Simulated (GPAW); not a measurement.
# SnS2 (Berndtite-2T) (P-3m1) in GPAW: further runs

One crystal, SnS2 (Berndtite-2T), is run at these levels: BEEF-vdW, LDA; tasks: band structure.

Everything below comes from runs of GPAW 26.7.0. Logs are shortened: lines on timing, memory, paths and dates and some standing lists are left out, and cuts for length are marked. The log counts tension as positive stress, the text compression.

**1. The crystal as given**

Symmetry: P-3m1, No. 164, trigonal system. Conventional cell: a = 3.639 Å, b = 3.639 Å, c = 5.868 Å, α = 90.00°, β = 90.00°, γ = 120.00°. Around Sn (site symmetry -3m) lie 6 S at 2.56 Å. S (site symmetry 3m) has 3 Sn at 2.56 Å as nearest neighbours.

**2. Band structure, BEEF-vdW, spin-orbit coupling, no magnetisation**

run.py

```python
import numpy as np
from ase.dft.bandgap import bandgap
from ase.io import write
from ase.spacegroup import crystal
from gpaw import GPAW, PW
from gpaw.spinorbit import soc_eigenstates

# Sn 1a
# S 2d
atoms = crystal(['Sn', 'S'],
                basis=[[0.0, 0.0, 0.0],
                       [0.6666666667, 0.3333333333, 0.75]],
                spacegroup=164, setting=1,  # P-3m1
                cellpar=[3.639, 3.639, 5.868, 90.0, 90.0, 120.0],
                primitive_cell=True)

calc = GPAW(mode=PW(600),
            xc={'name': 'BEEF-vdW', 'backend': 'libvdwxc'},
            kpts={'size': (6, 6, 3), 'gamma': True},
            occupations={'name': 'fermi-dirac', 'width': 0.05},
            nbands=24,
            convergence={'density': 1e-05, 'energy': 1e-05},
            maxiter=150,
            txt='gpaw.txt')
atoms.calc = calc
energy = atoms.get_potential_energy()
forces = atoms.get_forces()
calc.write('gs.gpw')
write('result.traj', atoms)
print(f'Energy: {energy:.6f} eV')
print('Forces (eV/A):')
print(forces.round(4))
print('Fermi level:', round(calc.get_fermi_level(), 4), 'eV')
print(f'Gap: {bandgap(calc)[0]:.4f} eV, direct: {bandgap(calc, direct=True)[0]:.4f} eV')

path = atoms.cell.bandpath('GMKGALHA,LM,KH', npoints=80, eps=1e-4)
bs_calc = calc.fixed_density(kpts=path, symmetry='off', nbands=38,
                             convergence={'bands': 'CBM+6.0', 'eigenstates': 1e-6}, txt='bands.txt')
bs = bs_calc.band_structure()
bs.write('bs.json')
print(f'Gap on the path: {bandgap(bs_calc)[0]:.4f} eV')

soc = soc_eigenstates(bs_calc, theta=54.7, phi=45)
np.savetxt('soc_bands.dat', soc.eigenvalues(), fmt='%.4f')
mesh = soc_eigenstates('gs.gpw', theta=54.7, phi=45)
np.savetxt('soc_mesh.dat', mesh.eigenvalues(), fmt='%.4f')
print('Fermi level with spin-orbit coupling:', round(mesh.fermi_level, 4), 'eV')
```

Potentials or basis: GPAW PAW data sets (gpaw-data 1.2.1), pw.

Started as:

```console
$ OMP_NUM_THREADS=1 python run.py
```

gpaw.txt:

```text
__  _  _
 | _ |_)|_||  |
 |__||  | ||/\| - 26.7.0

Input parameters:
  mode=PW(ecut=600.0),
  convergence={'density': 1e-05, 'energy': 1e-05},
  kpts=MonkhorstPack(size=(6, 6, 3), gamma=True),
  maxiter=150,
  nbands=24,
  occupations=Occupations(name='fermi-dirac', width=0.05),
  xc=XC(name='BEEF-vdW', backend='libvdwxc')

Diagonalizing LCAO Hamiltonian
Converting LCAO to pw mode

            S

         S

       Sn

Atoms  # Å, Bohr magnetons
|   | symbol |         x |        y |        z |    initial magnetic moments |
|---|--------|-----------|----------|----------|-----------------------------|
| 0 |     Sn |  0.000000 | 0.000000 | 0.000000 | ( 0.0000,  0.0000,  0.0000) |
| 1 |      S |  1.819500 | 1.050489 | 4.401000 | ( 0.0000,  0.0000,  0.0000) |
| 2 |      S | -0.000000 | 2.100978 | 1.467000 | ( 0.0000,  0.0000,  0.0000) |

Unit cell  # Å
| periodic |         x |        y |        z |  lengths |     angles |
|----------|-----------|----------|----------|----------|------------|
|      yes |  3.639000 | 0.000000 | 0.000000 | 3.639000 |  90.000000 |
|      yes | -1.819500 | 3.151466 | 0.000000 | 3.639000 |  90.000000 |
|      yes |  0.000000 | 0.000000 | 5.868000 | 5.868000 | 120.000000 |

Number of symmetries: 12
Symmetry operations  # r_c * U_cc + t_c -> r_c
|    | kind |            matrix            |
|----|------|------------------------------|
|  0 |  σ   |  1, 1, 0,  0,-1, 0,  0, 0, 1 |
|  1 |  S6  |  1, 1, 0, -1, 0, 0,  0, 0,-1 |
|  2 |  E   |  1, 0, 0,  0, 1, 0,  0, 0, 1 |
|  3 |  C2  |  1, 0, 0, -1,-1, 0,  0, 0,-1 |
|  4 |  C2  |  0, 1, 0,  1, 0, 0,  0, 0,-1 |
|  5 |  C3  |  0, 1, 0, -1,-1, 0,  0, 0, 1 |
|  6 |  S6  |  0,-1, 0,  1, 1, 0,  0, 0,-1 |
|  7 |  σ   |  0,-1, 0, -1, 0, 0,  0, 0, 1 |
|  8 |  σ   | -1, 0, 0,  1, 1, 0,  0, 0, 1 |
|  9 |  i   | -1, 0, 0,  0,-1, 0,  0, 0,-1 |
| 10 |  C3  | -1,-1, 0,  1, 0, 0,  0, 0, 1 |
| 11 |  C2  | -1,-1, 0,  0, 1, 0,  0, 0,-1 |

BZ-sampling:
  Number of BZ points: 108
  Number of IBZ points: 17

  Monkhorst-Pack size: [6, 6, 3]
  Monkhorst-Pack shift: [0.08333333333333333, 0.08333333333333333, 0.0]

K-points  # in reciprocal-cell coordinates
|     |                                coordinates |     weight |
|-----|--------------------------------------------|------------|
|   0 | (  0.00000000,   0.00000000,   0.00000000) | 0.00925926 |
|   1 | (  0.00000000,   0.00000000,   0.33333333) | 0.01851852 |
|   2 | (  0.16666667,   0.00000000,  -0.33333333) | 0.05555556 |
|   3 | (  0.16666667,   0.00000000,   0.00000000) | 0.05555556 |
|   4 | (  0.16666667,   0.00000000,   0.33333333) | 0.05555556 |
|   5 | (  0.33333333,  -0.16666667,   0.00000000) | 0.05555556 |
|   6 | (  0.33333333,  -0.16666667,   0.33333333) | 0.11111111 |
|   7 | (  0.33333333,   0.00000000,  -0.33333333) | 0.05555556 |
|   8 | (  0.33333333,   0.00000000,   0.00000000) | 0.05555556 |
|   9 | (  0.33333333,   0.00000000,   0.33333333) | 0.05555556 |
| ... |                                            |            |
|  16 | (  0.50000000,   0.50000000,   0.33333333) | 0.05555556 |

Plane wave coefficients: 2297
Cutoff: 600.0 eV

Spin-components: 1 (collinear spins)
Bands:           24
Projectors:      16
Spin-degeneracy: 2
Datatype:        complex128

Parallelization:
  kpt:    1
  domain: 1
  band:   1

Density:
  Valence electrons: 26.0
  Components: 1
  Grid points: [21 21 35]
  Charge: 0.0  # |e|

Potential:
  Grid points: [21 21 35]

species:
  Sn:
    name:    Tin
    Z:       50.0
    valence: 14
    core:    36
    charge:  0.0  # [|e|]
    compensation charges:
      type: gauss
      rc: 0.38  # [Å]
      lmax: 2
    cutoffs:
      filter: 2.23  # [Å]
      core: 2.35  # [Å]
    projectors
    | kind |    occ | energy [eV] | rcut [Å] |
    |------|--------|-------------|----------|
    |   5s |  2.000 |     -10.538 |    1.201 |
    |   5p |  2.000 |      -3.696 |    1.270 |
    |   4d | 10.000 |     -25.845 |    1.185 |
    |    s |        |      16.674 |    1.201 |
    |    p |        |      23.515 |    1.270 |
    |    d |        |       1.367 |    1.185 |

    Using partial waves for Sn as LCAO basis

  S:
    name:    Sulfur
    Z:       16.0
    valence: 6
    core:    10
    charge:  0.0  # [|e|]
    compensation charges:
      type: gauss
      rc: 0.24  # [Å]
      lmax: 2
    cutoffs:
      filter: 1.77  # [Å]
      core: 1.66  # [Å]
    projectors
    | kind |    occ | energy [eV] | rcut [Å] |
    |------|--------|-------------|----------|
    |   3s |  2.000 |     -17.254 |    0.974 |
    |   3p |  4.000 |      -7.008 |    0.979 |
    |    s |        |       9.957 |    0.974 |
    |    p |        |      20.203 |    0.979 |
    |    d |        |       0.000 |    0.900 |

    Using partial waves for S as LCAO basis

Reference energy: -189725.933102  # eV

eigensolver:
  PPCG
  Converge bands: occupied
  niter=2

density mixing:
  MSR1-Mixer
  Pratt-step length: 0.05
  Maximum mixing coefficient: 0.75
  Old densities: 10
  SVD Regularization: 0.005
  Good broyden scale: 1.0
  Trust region scale: 1.0
  Backstep threshold: 4.0
  History deletion threshold: 6.0
  Fourier metric: weight=20.0, sigma=0.015

occupation numbers:
  Fermi-Dirac:
    width: 0.0500  # eV

poisson solver:
  ecut: 4800.0  # eV

xc functional:
  name: vdW-BEEF with libvdwxc
  Mode: serial
  Semilocal: BEEVDW with 2 nearest neighbor stencil
  Corresponding non-local functional: vdW-DF2
  Local blocksize: 42 x 42 x 70
  PAW datasets: PBE

convergence criteria:
- Maximum integral of absolute [dens]ity change: 1e-05 electrons / valence electron
- Maximum [total energy] change in last 3 cyles: 1e-05 eV / valence electron
- Maximum integral of absolute [eigenst]ate change: 4e-08 eV^2 / valence electron
maximum number of iterations: 150

SCF iterations
|iter     | |      energy | eigst |  dens |
|---------|-|-------------|-------|-------|
|iter:   1| | -235.534060 | +0.15 |       |
|iter:   2| | -235.415087 | -1.94 | -1.07 |
|iter:   3| | -235.038873 | -1.29 | -1.11 |
|iter:   4| | -235.019007 | -2.55 | -1.62 |
|iter:   5| | -235.019074 | -3.62 | -2.02 |
|iter:   6| | -235.020160 | -3.81 | -2.27 |
|iter:   7| | -235.020205 | -5.44 | -3.23 |
|iter:   8| | -235.020212c| -6.61 | -3.76 |
|iter:   9| | -235.020213c| -7.59c| -4.39 |
|iter:  10| | -235.020213c| -7.69c| -5.14c|

Converged in 10 steps
Energy contributions relative to reference atoms: (reference = -189725.933102)

Energy contributions:
  Kinetic:          53.123995
  Coulomb:         -48.041971
  Zero:             -0.082175
  External:          0.000000
  Xc:             -240.020061
  Entropy:          -0.000000
  Spinorbit:         0.000000
  ----------------------------
  Free energy:    -235.020213
  Extrapolated:   -235.020213

dipole moment: (-5.987428, -10.370529, -19.309825)  # |e|*Ang

Fermi level: 5.306
Eigenvalues  # (at kpt = [0.000, 0.000, 0.000])
| band index |      eig [eV] | occ [0-2] |
|------------|---------------|-----------|
|          0 |       -17.020 |     2.000 |
|        ... |               |           |
|          5 |        -9.269 |     2.000 |
|          6 |        -7.240 |     2.000 |
|          7 |        -1.013 |     2.000 |
|          8 |         3.881 |     2.000 |
|          9 |         3.881 |     2.000 |
|         10 |         4.145 |     2.000 |
[... 8 lines left out ...]
|         19 |        14.152 |     0.000 |
|         20 |        15.467 |     0.000 |
|        ... |               |           |
|         23 |        16.484 |     0.000 |

Gap: 1.574 eV
Transition (v -> c):
  (s=0, k=0, n=12, [0.00, 0.00, 0.00]) -> (s=0, k=16, n=13, [0.50, 0.50, 0.33])
Direct/indirect transitions are different
Direct gap: 2.115 eV
Transition at: (s=0, k=0, n=12, [0.00, 0.00, 0.00])

Forces  # eV/Ang
|        x |        y |        z |
|----------|----------|----------|
|  0.00000 | -0.00000 |  0.00000 |  # Sn   0
|  0.00000 |  0.00000 | -0.27219 |  # S    1
| -0.00000 | -0.00000 |  0.27219 |  # S    2

# Writing to gs.gpw (mode='')
```

stdout:

```text
Energy: -235.020213 eV
Forces (eV/A):
[[ 0.     -0.      0.    ]
 [ 0.      0.     -0.2722]
 [-0.     -0.      0.2722]]
Fermi level: 5.3057 eV
Gap: 1.5737 eV, direct: 2.1151 eV
Gap on the path: 1.5661 eV
Fermi level with spin-orbit coupling: 5.3094 eV
```

Run time: 61 s. Hardware: 1 thread of Intel Xeon Platinum 8488C (Sapphire Rapids), shared host; peak memory 0.39 GiB.

What came out:

```yaml
Free_energy: -235.0202 eV
Largest_force: 0.272 eV/Å
Band_gap_on_the_k_mesh: 1.57 eV, indirect (least direct gap 2.11 eV)
Band_gap_along_the_path: 1.56 eV, indirect (least direct gap 2.08 eV)
```

Forces on the atoms (eV/Å):
```
Sn   0.000  0.000  0.000
S    0.000  0.000 -0.272
S    0.000  0.000  0.272
```

Levels at the corners of the path, in eV from the valence-band top:
```tsv
point	band 23	band 24	band 25	band 26	band 27	band 28	band 29	band 30
Γ	-0.37	-0.37	0.00	0.00	2.10	2.10	3.85	3.85
M	-1.01	-1.01	-0.32	-0.32	1.83	1.83	4.66	4.66
K	-1.40	-1.40	-1.39	-1.39	2.14	2.14	6.95	6.95
Γ	-0.37	-0.37	0.00	0.00	2.10	2.10	3.85	3.85
A	-0.28	-0.28	-0.24	-0.24	3.21	3.21	3.91	3.91
L	-0.74	-0.74	-0.66	-0.66	1.62	1.62	4.86	4.86
H	-0.37	-0.37	-0.36	-0.36	3.13	3.13	5.41	5.41
A	-0.28	-0.28	-0.24	-0.24	3.21	3.21	3.91	3.91
L	-0.74	-0.74	-0.66	-0.66	1.62	1.62	4.86	4.86
M	-1.01	-1.01	-0.32	-0.32	1.83	1.83	4.66	4.66
K	-1.40	-1.40	-1.39	-1.39	2.14	2.14	6.95	6.95
H	-0.37	-0.37	-0.36	-0.36	3.13	3.13	5.41	5.41
```

Caveat: spin-orbit coupling was added after a scalar SCF, so levels and gaps hold it while energy, forces, pressure and moments don't; this program's spin-orbit splittings come out too wide for heavy elements; the PAW data sets were made with another functional, which shifts forces and pressure a little.

**3. Band structure, LDA, spin-orbit coupling, no magnetisation**

run.py: that of step 2 with these lines changed.

```diff
@@ -4,2 +4,3 @@
 from ase.spacegroup import crystal
+from ase.units import GPa
 from gpaw import GPAW, PW
@@ -17,3 +18,3 @@
 calc = GPAW(mode=PW(600),
-            xc={'name': 'BEEF-vdW', 'backend': 'libvdwxc'},
+            xc='LDA',
             kpts={'size': (6, 6, 3), 'gamma': True},
@@ -27,2 +28,3 @@
 forces = atoms.get_forces()
+stress = atoms.get_stress()
 calc.write('gs.gpw')
@@ -32,2 +34,3 @@
 print(forces.round(4))
+print('Stress (GPa):', (stress / GPa).round(3))
 print('Fermi level:', round(calc.get_fermi_level(), 4), 'eV')
@@ -35,3 +38,3 @@
 
-path = atoms.cell.bandpath('GMKGALHA,LM,KH', npoints=80, eps=1e-4)
+path = atoms.cell.bandpath('GMKGALHA,LM,KH', npoints=100, eps=1e-4)
 bs_calc = calc.fixed_density(kpts=path, symmetry='off', nbands=38,
@@ -42,5 +45,5 @@
 
-soc = soc_eigenstates(bs_calc, theta=54.7, phi=45)
+soc = soc_eigenstates(bs_calc, theta=0, phi=0)
 np.savetxt('soc_bands.dat', soc.eigenvalues(), fmt='%.4f')
-mesh = soc_eigenstates('gs.gpw', theta=54.7, phi=45)
+mesh = soc_eigenstates('gs.gpw', theta=0, phi=0)
 np.savetxt('soc_mesh.dat', mesh.eigenvalues(), fmt='%.4f')
```

Potentials or basis: the program's PAW data sets (release 1.2.1) made for this functional, pw.

Started as:

```console
$ OMP_NUM_THREADS=1 python run.py
```

It took 75 s on 1 thread of Intel Xeon Platinum 8488C (Sapphire Rapids), shared host; peak memory 0.41 GiB.

Results (log left out):

| Quantity | Value |
| --- | --- |
| Free energy | -15.2978 eV |
| Pressure | -1.0 GPa |
| Largest force | 0.057 eV/Å |
| Band gap on the k mesh | 1.24 eV, indirect (least direct gap 1.72 eV) |
| Band gap along the path | 1.23 eV, indirect (least direct gap 1.72 eV) |

Forces in eV/Å, atoms in the order of the input:
```
Sn   0.000  0.000  0.000
S    0.000  0.000  0.057
S    0.000  0.000 -0.057
```

Levels at the corners of the path, in eV from the valence-band top:
| point | band 22 | band 23 | band 24 | band 25 | band 26 | band 27 | band 28 | band 29 | band 30 | band 31 |
| --- | --- | --- | --- | --- | --- | --- | --- | --- | --- | --- |
| Γ | -0.41 | -0.37 | -0.37 | -0.01 | -0.01 | 1.71 | 1.71 | 3.38 | 3.38 | 5.03 |
| M | -2.62 | -1.12 | -1.12 | -0.32 | -0.32 | 1.56 | 1.56 | 4.22 | 4.22 | 5.72 |
| K | -3.31 | -1.50 | -1.50 | -1.49 | -1.49 | 1.84 | 1.84 | 6.67 | 6.67 | 6.93 |
| Γ | -0.41 | -0.37 | -0.37 | -0.01 | -0.01 | 1.71 | 1.71 | 3.38 | 3.38 | 5.03 |
| A | -0.71 | -0.27 | -0.27 | -0.22 | -0.22 | 2.94 | 2.94 | 3.44 | 3.44 | 4.78 |
| L | -1.86 | -0.80 | -0.80 | -0.68 | -0.68 | 1.32 | 1.32 | 4.43 | 4.43 | 5.29 |
| H | -3.71 | -0.38 | -0.38 | -0.37 | -0.37 | 2.94 | 2.94 | 5.01 | 5.01 | 5.25 |
| A | -0.71 | -0.27 | -0.27 | -0.22 | -0.22 | 2.94 | 2.94 | 3.44 | 3.44 | 4.78 |
| L | -1.86 | -0.80 | -0.80 | -0.68 | -0.68 | 1.32 | 1.32 | 4.43 | 4.43 | 5.29 |
| M | -2.62 | -1.12 | -1.12 | -0.32 | -0.32 | 1.56 | 1.56 | 4.22 | 4.22 | 5.72 |
| K | -3.31 | -1.50 | -1.50 | -1.49 | -1.49 | 1.84 | 1.84 | 6.67 | 6.67 | 6.93 |
| H | -3.71 | -0.38 | -0.38 | -0.37 | -0.37 | 2.94 | 2.94 | 5.01 | 5.01 | 5.25 |

Caveat: spin-orbit coupling was added after a scalar SCF, so levels and gaps hold it while energy, forces, pressure and moments don't; this program's spin-orbit splittings come out too wide for heavy elements.
